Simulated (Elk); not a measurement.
Files that Elk wrote for Bi, in atomic units. Method: Elk 11.2.3 with local patches, DFT, PBE, all-electron APW+lo, Dirac cores, scalar-relativistic bands.

```xyz
4
Lattice="-4.4497 4.4497 2.0656 4.4497 -4.4497 2.0656 4.4497 4.4497 -2.0656" Properties=species:S:1:pos:R:3 pbc="T T T"
Bi    3.1535   -1.2963    2.0656
Bi    1.2963    5.7460    0.0000
Bi    1.2963    3.1535    2.0656
Bi    3.1535    1.2963    0.0000
```

Structure from Materials Project entry mp-568087 (possibly hypothetical), not relaxed further.

Numerical set-up: a Γ-centred 8×8×8 k mesh, Fermi–Dirac smearing of 0.0816 eV, R·Kmax = 8 on the mean sphere radius, lmax = 10, no spin polarisation; no run of a second program bears this one out, and levels, gaps and moments can depend on Elk's basis and start.

LINENGY.OUT

```
Species : 1 (Bi), atom : 1
 APW functions :
  l = 0, energy derivative = 0 :   0.1500000000    
  l = 1, energy derivative = 0 :   0.1500000000    
  l = 2, energy derivative = 0 :   0.1500000000    
  l = 3, energy derivative = 0 :   0.1500000000    
  l = 4, energy derivative = 0 :   0.1500000000    
  l = 5, energy derivative = 0 :   0.1500000000    
  l = 6, energy derivative = 0 :   0.1500000000    
  l = 7, energy derivative = 0 :   0.1500000000    
  l = 8, energy derivative = 0 :   0.1500000000    
  l = 9, energy derivative = 0 :   0.1500000000    
  l = 10, energy derivative = 0 :   0.1500000000    
 local-orbital functions :
  l.o. = 1, l = 0, energy derivative = 0 :   0.1500000000    
  l.o. = 1, l = 0, energy derivative = 1 :   0.1500000000    
  l.o. = 2, l = 1, energy derivative = 0 :   0.1500000000    
  l.o. = 2, l = 1, energy derivative = 1 :   0.1500000000    
  l.o. = 3, l = 2, energy derivative = 0 :   0.1500000000    
  l.o. = 3, l = 2, energy derivative = 1 :   0.1500000000    
  l.o. = 4, l = 2, energy derivative = 0 :   0.1500000000    
  l.o. = 4, l = 2, energy derivative = 0 :  -0.6755149797    
  l.o. = 5, l = 0, energy derivative = 0 :   0.1500000000    
  l.o. = 5, l = 0, energy derivative = 0 :  -0.1037834175    
Species : 1 (Bi), atom : 2
 APW functions :
  l = 0, energy derivative = 0 :   0.1500000000    
  l = 1, energy derivative = 0 :   0.1500000000    
  l = 2, energy derivative = 0 :   0.1500000000    
  l = 3, energy derivative = 0 :   0.1500000000    
  l = 4, energy derivative = 0 :   0.1500000000    
  l = 5, energy derivative = 0 :   0.1500000000    
  l = 6, energy derivative = 0 :   0.1500000000    
  l = 7, energy derivative = 0 :   0.1500000000    
  l = 8, energy derivative = 0 :   0.1500000000    
  l = 9, energy derivative = 0 :   0.1500000000    
  l = 10, energy derivative = 0 :   0.1500000000    
 local-orbital functions :
  l.o. = 1, l = 0, energy derivative = 0 :   0.1500000000    
  l.o. = 1, l = 0, energy derivative = 1 :   0.1500000000    
  l.o. = 2, l = 1, energy derivative = 0 :   0.1500000000    
  l.o. = 2, l = 1, energy derivative = 1 :   0.1500000000    
  l.o. = 3, l = 2, energy derivative = 0 :   0.1500000000    
  l.o. = 3, l = 2, energy derivative = 1 :   0.1500000000    
  l.o. = 4, l = 2, energy derivative = 0 :   0.1500000000    
  l.o. = 4, l = 2, energy derivative = 0 :  -0.6755149797    
  l.o. = 5, l = 0, energy derivative = 0 :   0.1500000000    
  l.o. = 5, l = 0, energy derivative = 0 :  -0.1037834175    
Species : 1 (Bi), atom : 3
 APW functions :
  l = 0, energy derivative = 0 :   0.1500000000    
  l = 1, energy derivative = 0 :   0.1500000000    
  l = 2, energy derivative = 0 :   0.1500000000    
  l = 3, energy derivative = 0 :   0.1500000000    
  l = 4, energy derivative = 0 :   0.1500000000    
  l = 5, energy derivative = 0 :   0.1500000000    
  l = 6, energy derivative = 0 :   0.1500000000    
  l = 7, energy derivative = 0 :   0.1500000000    
  l = 8, energy derivative = 0 :   0.1500000000    
  l = 9, energy derivative = 0 :   0.1500000000    
  l = 10, energy derivative = 0 :   0.1500000000    
 local-orbital functions :
  l.o. = 1, l = 0, energy derivative = 0 :   0.1500000000    
  l.o. = 1, l = 0, energy derivative = 1 :   0.1500000000    
  l.o. = 2, l = 1, energy derivative = 0 :   0.1500000000    
  l.o. = 2, l = 1, energy derivative = 1 :   0.1500000000    
  l.o. = 3, l = 2, energy derivative = 0 :   0.1500000000    
  l.o. = 3, l = 2, energy derivative = 1 :   0.1500000000    
  l.o. = 4, l = 2, energy derivative = 0 :   0.1500000000    
  l.o. = 4, l = 2, energy derivative = 0 :  -0.6755149797    
  l.o. = 5, l = 0, energy derivative = 0 :   0.1500000000    
  l.o. = 5, l = 0, energy derivative = 0 :  -0.1037834175    
Species : 1 (Bi), atom : 4
 APW functions :
  l = 0, energy derivative = 0 :   0.1500000000    
  l = 1, energy derivative = 0 :   0.1500000000    
  l = 2, energy derivative = 0 :   0.1500000000    
  l = 3, energy derivative = 0 :   0.1500000000    
  l = 4, energy derivative = 0 :   0.1500000000    
  l = 5, energy derivative = 0 :   0.1500000000    
  l = 6, energy derivative = 0 :   0.1500000000    
  l = 7, energy derivative = 0 :   0.1500000000    
  l = 8, energy derivative = 0 :   0.1500000000    
  l = 9, energy derivative = 0 :   0.1500000000    
  l = 10, energy derivative = 0 :   0.1500000000    
 local-orbital functions :
  l.o. = 1, l = 0, energy derivative = 0 :   0.1500000000    
  l.o. = 1, l = 0, energy derivative = 1 :   0.1500000000    
  l.o. = 2, l = 1, energy derivative = 0 :   0.1500000000    
  l.o. = 2, l = 1, energy derivative = 1 :   0.1500000000    
  l.o. = 3, l = 2, energy derivative = 0 :   0.1500000000    
  l.o. = 3, l = 2, energy derivative = 1 :   0.1500000000    
  l.o. = 4, l = 2, energy derivative = 0 :   0.1500000000    
  l.o. = 4, l = 2, energy derivative = 0 :  -0.6755149797    
  l.o. = 5, l = 0, energy derivative = 0 :   0.1500000000    
  l.o. = 5, l = 0, energy derivative = 0 :  -0.1037834175
```

EFG.OUT

```
(electric field gradient tensor is in Cartesian coordinates)
Species :    1 (Bi), atom :    1
 EFG tensor :
  0.7149440674     -0.5253828963      0.8317008294E-16
 -0.5253828963      0.7149440674     -0.2660052767E-16
  0.8317008294E-16 -0.2660052767E-16  -1.429888135    
 trace :  -0.2597921878E-13
 eigenvalues :
  -1.429888135      0.1895611711       1.240326964    
Species :    1 (Bi), atom :    2
 EFG tensor :
  0.7149440674     -0.5253828963      0.5498691736E-16
 -0.5253828963      0.7149440674     -0.7635315485E-17
  0.5498691736E-16 -0.7635315485E-17  -1.429888135    
 trace :  -0.2597921878E-13
 eigenvalues :
  -1.429888135      0.1895611711       1.240326964    
Species :    1 (Bi), atom :    3
 EFG tensor :
  0.7149440674      0.5253828963     -0.4184841604E-16
  0.5253828963      0.7149440674     -0.7851123524E-16
 -0.4184841604E-16 -0.7851123524E-16  -1.429888135    
 trace :  -0.1554312234E-13
 eigenvalues :
  -1.429888135      0.1895611711       1.240326964    
Species :    1 (Bi), atom :    4
 EFG tensor :
  0.7149440674      0.5253828963     -0.1164372241E-16
  0.5253828963      0.7149440674      0.8567094295E-16
 -0.1164372241E-16  0.8567094295E-16  -1.429888135    
 trace :  -0.1776356839E-14
 eigenvalues :
  -1.429888135      0.1895611711       1.240326964
```

EVALCORE.OUT

```
Species :    1 (Bi), atom :    1
 n =  1, l =  0, k =  1 :   -3326.344538    
 n =  2, l =  0, k =  1 :   -596.8462514    
 n =  2, l =  1, k =  1 :   -573.3341266    
 n =  2, l =  1, k =  2 :   -488.0672590    
 n =  3, l =  0, k =  1 :   -143.8127279    
 n =  3, l =  1, k =  1 :   -133.2103292    
 n =  3, l =  1, k =  2 :   -114.1178335    
 n =  3, l =  2, k =  2 :   -96.78939407    
 n =  3, l =  2, k =  3 :   -92.74291098    
 n =  4, l =  0, k =  1 :   -32.76507036    
 n =  4, l =  1, k =  1 :   -28.15771682    
 n =  4, l =  1, k =  2 :   -23.45266600    
 n =  4, l =  2, k =  2 :   -15.97216535    
 n =  4, l =  2, k =  3 :   -15.09423287    
 n =  4, l =  3, k =  3 :   -5.387601944    
 n =  4, l =  3, k =  4 :   -5.185822215    
 n =  5, l =  0, k =  1 :   -5.466190469    
 n =  5, l =  1, k =  1 :   -3.870590235    
 n =  5, l =  1, k =  2 :   -2.964879124    
Species :    1 (Bi), atom :    2
 n =  1, l =  0, k =  1 :   -3326.344538    
 n =  2, l =  0, k =  1 :   -596.8462514    
 n =  2, l =  1, k =  1 :   -573.3341266    
 n =  2, l =  1, k =  2 :   -488.0672590    
 n =  3, l =  0, k =  1 :   -143.8127279    
 n =  3, l =  1, k =  1 :   -133.2103292    
 n =  3, l =  1, k =  2 :   -114.1178335    
 n =  3, l =  2, k =  2 :   -96.78939407    
 n =  3, l =  2, k =  3 :   -92.74291098    
 n =  4, l =  0, k =  1 :   -32.76507036    
 n =  4, l =  1, k =  1 :   -28.15771682    
 n =  4, l =  1, k =  2 :   -23.45266600    
 n =  4, l =  2, k =  2 :   -15.97216535    
 n =  4, l =  2, k =  3 :   -15.09423287    
 n =  4, l =  3, k =  3 :   -5.387601944    
 n =  4, l =  3, k =  4 :   -5.185822215    
 n =  5, l =  0, k =  1 :   -5.466190469    
 n =  5, l =  1, k =  1 :   -3.870590235    
 n =  5, l =  1, k =  2 :   -2.964879124    
Species :    1 (Bi), atom :    3
 n =  1, l =  0, k =  1 :   -3326.344538    
 n =  2, l =  0, k =  1 :   -596.8462514    
 n =  2, l =  1, k =  1 :   -573.3341266    
 n =  2, l =  1, k =  2 :   -488.0672590    
 n =  3, l =  0, k =  1 :   -143.8127279    
 n =  3, l =  1, k =  1 :   -133.2103292    
 n =  3, l =  1, k =  2 :   -114.1178335    
 n =  3, l =  2, k =  2 :   -96.78939407    
 n =  3, l =  2, k =  3 :   -92.74291098    
 n =  4, l =  0, k =  1 :   -32.76507036    
 n =  4, l =  1, k =  1 :   -28.15771682    
 n =  4, l =  1, k =  2 :   -23.45266600    
 n =  4, l =  2, k =  2 :   -15.97216535    
 n =  4, l =  2, k =  3 :   -15.09423287    
 n =  4, l =  3, k =  3 :   -5.387601944    
 n =  4, l =  3, k =  4 :   -5.185822215    
 n =  5, l =  0, k =  1 :   -5.466190469    
 n =  5, l =  1, k =  1 :   -3.870590235    
 n =  5, l =  1, k =  2 :   -2.964879124    
Species :    1 (Bi), atom :    4
 n =  1, l =  0, k =  1 :   -3326.344538    
 n =  2, l =  0, k =  1 :   -596.8462514    
 n =  2, l =  1, k =  1 :   -573.3341266    
 n =  2, l =  1, k =  2 :   -488.0672590    
 n =  3, l =  0, k =  1 :   -143.8127279    
 n =  3, l =  1, k =  1 :   -133.2103292    
 n =  3, l =  1, k =  2 :   -114.1178335    
 n =  3, l =  2, k =  2 :   -96.78939407    
 n =  3, l =  2, k =  3 :   -92.74291098    
 n =  4, l =  0, k =  1 :   -32.76507036    
 n =  4, l =  1, k =  1 :   -28.15771682    
 n =  4, l =  1, k =  2 :   -23.45266600    
 n =  4, l =  2, k =  2 :   -15.97216535    
 n =  4, l =  2, k =  3 :   -15.09423287    
 n =  4, l =  3, k =  3 :   -5.387601944    
 n =  4, l =  3, k =  4 :   -5.185822215    
 n =  5, l =  0, k =  1 :   -5.466190469    
 n =  5, l =  1, k =  1 :   -3.870590235    
 n =  5, l =  1, k =  2 :   -2.964879124
```

Q: Convert the first atom's largest eigenvalue in EFG.OUT to Vzz in SI units.

A: Elk prints second derivatives of an electron's potential energy, so Vzz = −(-1.4299) × 9.7174×10²¹ V/m² = 13.89×10²¹ V/m².

Q: The reference level, the Fermi level, lies at 0.16024 Ha. How far below it, in eV, is the 5p3/2 level of the first atom?

A: 85.04 eV.

The Elk run behind this (4 atoms in its input) took 7.6 min of wall time on one thread of Arm Neoverse V2. Command: `OMP_NUM_THREADS=1 elk`. The host was shared with other jobs, which can slow a run.
